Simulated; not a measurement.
The following input was run with an electronic-structure code.

```yaml
crystal:
  lattice:
    - [6.6421832827, 0.0, 0.0]
    - [0.0, 6.6421832827, 0.0]
    - [0.0, 0.0, 6.9231196947]
  atoms:
    - { symbol: Ta, position: [0.0, 0.0, 0.2449] }
    - { symbol: Ta, position: [0.0, 0.0, 0.7449] }
    - { symbol: Te, position: [0.1398053339, 0.3210555983, -0.0051] }
    - { symbol: Te, position: [0.6789444017, 0.1398053339, -0.0051] }
    - { symbol: Te, position: [0.8601946661, 0.6789444017, -0.0051] }
    - { symbol: Te, position: [0.3210555983, 0.8601946661, -0.0051] }
    - { symbol: Te, position: [0.8601946661, 0.3210555983, 0.4949] }
    - { symbol: Te, position: [0.3210555983, 0.1398053339, 0.4949] }
    - { symbol: Te, position: [0.1398053339, 0.6789444017, 0.4949] }
    - { symbol: Te, position: [0.6789444017, 0.8601946661, 0.4949] }
basis:
  ecutwfc: 420
kpoints:
  mp_grid: { grid: [6, 6, 6] }
  band_path:
    path:
      - [[0.0, 0.0, 0.0], [0.0, 0.5, 0.0], [0.5, 0.5, 0.0], [0.0, 0.0, 0.0], [0.0, 0.0, 0.5], [0.0, 0.5, 0.5], [0.5, 0.5, 0.5], [0.0, 0.0, 0.5]]
      - [[0.0, 0.5, 0.0], [0.0, 0.5, 0.5]]
      - [[0.5, 0.5, 0.0], [0.5, 0.5, 0.5]]
    npoints: 14
hamiltonian:
  xc: pbe
scf:
  occupations: { method: gaussian, width: 0.1 }
  n_extra_bands: 25
output:
  forces: true
  stress: true
  eigenvalues: true
  populations: true
  dos: { projected: true, de: 0.02, nscf_kmesh: { grid: [9, 9, 9] } }
  bader: true
  write_density: true
  write_potential: true
  elf: true
  volumetric_format: npy
```

Command:
```bash
dft run input.yaml --threads 2 --pin off --max-ram 5120MiB --backend cpu --events-out ev --progress --plain --runs-dir out
```

All numbers below come from DFT PBE, scalar-relativistic, plane waves, PAW.

Part of what the program printed, abridged:

```
scf.n_extra_bands = 25 over 77 filled bands (N_el = 154.0): the run solves 102 bands
Pseudopotentials: kind: paw
Pseudopotential: Ta, paw, valence charge 13, recommended cutoff 420 eV (normal)
Pseudopotential: Te, paw, valence charge 16, recommended cutoff 420 eV (normal)
Functional definition: PBE
Crystal: 10 atoms, lattice volume = 305.438 Å³
Basis set: ecut = 420 eV, 5951 PW (Γ), exchange–correlation on 90×90×96 points (8 copies of the dense FFT grid, shifted against one another)
Bands: 102, of which v1, the nominal top of the filled ones, is band 77 counted from 1 (76 counted from 0)
Symmetry: 16 space group operations
Space group: P4/mcc (ITA 124), of the structure as read, at distance tolerance 6.7e-5 Å
k-points: 40 of 216
Initial density: superposition of atomic densities (neutral atoms: chi_scale 0, normalization atom), corrected by the library's trained network
Initial wavefunctions: pseudopotential atomic-orbital guess
Functional: x = pbe(κ = 0.804, μ = 0.21951497), c = pbe(β = 0.06672455)
SCF iter   1: F=—  HF=-75706.640588 eV  |F-HF|=—  |Δ(HF+E_count)|=         —  Δρ=3.56e-3  dr2=2.68e-2  ethr=1.77e-3  ⟨swp⟩=6.5  Hψ=17116  notcnv=0  defer=195
SCF iter   2: F=—  HF=-75706.653825 eV  |F-HF|=—  |Δ(HF+E_count)|=   1.32e-2  Δρ=1.59e-3  dr2=1.00e-2  ethr=1.74e-5  ⟨swp⟩=2.0  Hψ=7826  notcnv=0  defer=330
SCF iter   3: F=—  HF=-75706.650453 eV  |F-HF|=—  |Δ(HF+E_count)|=   3.37e-3  Δρ=5.22e-4  dr2=1.18e-3  ethr=6.51e-6  ⟨swp⟩=2.0  Hψ=6396  notcnv=0  defer=330
SCF iter   4: F=—  HF=-75706.650292 eV  |F-HF|=—  |Δ(HF+E_count)|=   1.61e-4  Δρ=1.26e-4  dr2=8.29e-5  ethr=7.65e-7  ⟨swp⟩=2.0  Hψ=6379  notcnv=0  defer=330
SCF iter   5: F=—  HF=-75706.650424 eV  |F-HF|=—  |Δ(HF+E_count)|=   1.32e-4  Δρ=3.40e-5  dr2=3.72e-6  ethr=5.38e-8  ⟨swp⟩=2.0  Hψ=4218  notcnv=0  defer=330
SCF iter   6: F=—  HF=-75706.650425 eV  |F-HF|=—  |Δ(HF+E_count)|=   1.10e-6  Δρ=1.03e-5  dr2=3.13e-7  ethr=2.42e-9  ⟨swp⟩=2.0  Hψ=6384  notcnv=0  defer=330
SCF iter   7: F=-75706.650425 eV  HF=-75706.650425 eV  |F-HF|=4.55e-9  |Δ(HF+E_count)|=   1.85e-7  Δρ=2.74e-6  dr2=1.77e-8  ethr=6.49e-11  ⟨swp⟩=17.1  Hψ=32027  notcnv=0
SCF 1 converged in 7 iterations: F = -75706.650425 eV  dr2 = 1.77e-8
SCF converged after 7 iterations
Free energy (F): -75706.650425 eV
Harris-Foulkes:  -75706.650425 eV  (|F-HF|=4.55e-9)
Internal energy: -75706.633069 eV  (E = F + TS)
E sigma→0 (E₀):  -75706.641747 eV
Entropy (-TS):   -0.017356 eV (-1.736 meV/atom)
Fermi energy:    10.240951 eV
--- Per-component energies (eV) ---
  E_band       = -2406.500399
  E_kinetic    = 2175.080692
  E_local      = -13118.955741  (includes V_loc(G=0)·N_el)
  E_nonlocal   = -2454.015069
  E_hartree    = 7748.912926
  E_xc         = -1431.050458
  E_vxc        = -1240.935984  (∫ρ·V_xc dr)
  E_paw        = -54091.614192  (= ΣΔE_a)
  E_vpaw       = -3265.498954  (= ΣTr[D̂ρ^β])
  E_aug_tail   = -0.001233  (compensation charges beyond the density's cutoff)
  E_ewald      = -14534.989994
  E_smearing   = -0.017356  (= −TS)
--- Forces (eV/Å), atoms counted from 1 ---
  atom   1  Ta     0.00000000     0.00000000     0.00000000
  atom   2  Ta     0.00000000     0.00000000     0.00000000
  atom   3  Te    -0.00014638     0.00091970     0.00000000
  atom   4  Te    -0.00091970    -0.00014638     0.00000000
  atom   5  Te     0.00014638    -0.00091970     0.00000000
  atom   6  Te     0.00091970     0.00014638     0.00000000
  atom   7  Te     0.00014638     0.00091970     0.00000000
  atom   8  Te     0.00091970    -0.00014638     0.00000000
  atom   9  Te    -0.00014638    -0.00091970     0.00000000
  atom  10  Te    -0.00091970     0.00014638     0.00000000
--- Stress (GPa, compression-positive) ---
       -0.001007       0.000000       0.000000
        0.000000      -0.001007       0.000000
        0.000000       0.000000      -0.002238
  P = ⅓ Tr σ = -0.0014 GPa (-0.014 kbar)
--- Band table (eV; the first three rows and the last of 40) ---
  k-point 0: bands = ["-58.4163", "-58.4125", "-27.0612", "-27.0600", "-27.0482", "-27.0466", "-27.0103", "-27.0103", "-27.0077", "-27.0077", "-26.9972", "-26.9972", "-26.9945", "-26.9945", "-26.9937", "-26.9923", "-26.9921", "-26.9883", "-26.9856", "-26.9850", "-26.9842", "-26.9832", "-26.9734", "-26.9734", "-26.9667", "-26.9667", "-26.8825", "-26.8825", "-26.8793", "-26.8762", "-26.8735", "-26.8729", "-26.8729", "-26.8714", "-26.8709", "-26.8698", "-26.8673", "-26.8673", "-26.8651", "-26.8640", "-26.8640", "-26.8635", "-25.0058", "-24.8861", "-24.8861", "-24.8714", "-24.8601", "-24.8601", "-3.3532", "-2.1096", "-1.0419", "-0.8399", "-0.8399", "-0.6229", "-0.4224", "-0.4224", "3.8849", "4.0 ...
  k-point 1: bands = ["-58.4161", "-58.4127", "-27.0611", "-27.0600", "-27.0480", "-27.0467", "-27.0101", "-27.0101", "-27.0079", "-27.0079", "-26.9970", "-26.9970", "-26.9947", "-26.9947", "-26.9935", "-26.9923", "-26.9921", "-26.9889", "-26.9856", "-26.9851", "-26.9840", "-26.9830", "-26.9729", "-26.9729", "-26.9671", "-26.9671", "-26.8819", "-26.8819", "-26.8793", "-26.8766", "-26.8736", "-26.8736", "-26.8732", "-26.8713", "-26.8708", "-26.8700", "-26.8670", "-26.8670", "-26.8649", "-26.8642", "-26.8642", "-26.8636", "-24.9969", "-24.8843", "-24.8843", "-24.8805", "-24.8619", "-24.8619", "-3.2875", "-2.2200", "-1.0137", "-0.8141", "-0.8141", "-0.6501", "-0.4529", "-0.4529", "3.9858", "4.3 ...
  k-point 2: bands = ["-58.4154", "-58.4134", "-27.0609", "-27.0603", "-27.0477", "-27.0469", "-27.0096", "-27.0096", "-27.0084", "-27.0084", "-26.9967", "-26.9967", "-26.9953", "-26.9953", "-26.9929", "-26.9922", "-26.9922", "-26.9903", "-26.9855", "-26.9852", "-26.9835", "-26.9828", "-26.9715", "-26.9715", "-26.9682", "-26.9682", "-26.8802", "-26.8802", "-26.8791", "-26.8776", "-26.8754", "-26.8754", "-26.8723", "-26.8711", "-26.8709", "-26.8704", "-26.8663", "-26.8663", "-26.8647", "-26.8647", "-26.8645", "-26.8637", "-24.9725", "-24.9053", "-24.8796", "-24.8796", "-24.8666", "-24.8666", "-3.0993", "-2.4929", "-0.9362", "-0.7423", "-0.7423", "-0.7255", "-0.5341", "-0.5341", "4.2741", "4.7 ...
  k-point 39: bands = ["-58.4144", "-58.4144", "-27.0535", "-27.0535", "-27.0535", "-27.0535", "-27.0168", "-27.0168", "-27.0166", "-27.0166", "-26.9928", "-26.9928", "-26.9928", "-26.9928", "-26.9917", "-26.9917", "-26.9852", "-26.9852", "-26.9852", "-26.9852", "-26.9835", "-26.9835", "-26.9690", "-26.9690", "-26.9684", "-26.9684", "-26.8785", "-26.8785", "-26.8768", "-26.8768", "-26.8768", "-26.8768", "-26.8731", "-26.8731", "-26.8683", "-26.8683", "-26.8676", "-26.8676", "-26.8676", "-26.8676", "-26.8635", "-26.8635", "-24.9390", "-24.9390", "-24.8732", "-24.8732", "-24.8732", "-24.8732", "-1.8379", "-1.8379", "-1.8379", "-1.8379", "-1.6313", "-1.6313", "-0.0191", "-0.0191", "5.9599", "5. ...
--- Löwdin populations: 10 sites ---
  site symbol q [e]
     0     Ta     12.7896
     1     Ta     12.7896
     2     Te     15.9759
     3     Te     15.9759
     4     Te     15.9759
     5     Te     15.9759
     6     Te     15.9759
     7     Te     15.9759
     8     Te     15.9759
     9     Te     15.9759
  spilling = 0.003983 (of n_electrons = 154.000000)
--- Bader charges: 10 sites ---
  site symbol charge [e]  shift [e]
     0     Ta      1.2053     0.0006
     1     Ta      1.2053     0.0006
     2     Te     -0.3013     0.0002
     3     Te     -0.3013     0.0002
     4     Te     -0.3013     0.0002
     5     Te     -0.3013     0.0002
     6     Te     -0.3013     0.0002
     7     Te     -0.3013     0.0002
     8     Te     -0.3013     0.0002
     9     Te     -0.3013     0.0002
  estimated error of the sums over rays = 3.4e-4 e
```

The run converged.

Time: 3.1 min on 2 threads of Arm Neoverse V2, on a shared host, peak memory 2.3 GiB.

Spin-orbit coupling is left out, which matters for the bands of heavy elements.